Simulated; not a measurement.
The system is ZnGeAs2.

```
As Ge Zn
1.0
    -2.83500    2.83500    5.57500
     2.83500   -2.83500    5.57500
     2.83500    2.83500   -5.57500
As Ge Zn
4 2 2
Direct
  0.13900 0.62500 0.01400
  0.87500 0.86100 0.48600
  0.61100 0.12500 0.98600
  0.37500 0.38900 0.51400
  0.25000 0.75000 0.50000
  0.50000 0.50000 0.00000
  0.75000 0.25000 0.50000
  0.00000 0.00000 0.00000
```

Base run:

* Program: an electronic-structure code
* Functional: PBEsol
* Potentials or basis: all-electron LAPW, scalar-relativistic
* Cutoff: 305 eV
* Density cutoff: 1220 eV
* Basis error allowed: 0.002 eV/atom
* k mesh: 7 × 7 × 7
* Occupations: fermi-dirac, width 0.05 eV
* Spin: no spin polarisation

Its results: band gap on the k mesh 0.27 eV, direct; pressure 0.5 GPa; largest force 0.871 eV/Å.

Problem. The run is repeated on the same cell with these changes: functional from PBEsol to LDA. What comes out?

Solution. Band gap on the k mesh 0.13 eV, direct; pressure -1.5 GPa; largest force 0.883 eV/Å.

LDA binds more tightly than PBEsol, so the same cell stands under less pressure.

Not every run made on this cell is shown here.

Wall-clock times with 8 atoms in the input: LDA band structure, 3.6 min; PBEsol band structure, 3.7 min. They ran on 4 threads of AMD EPYC 7R43 (Zen 3). Each time covers all that its run computed. The hosts were shared, and the program was a development build.
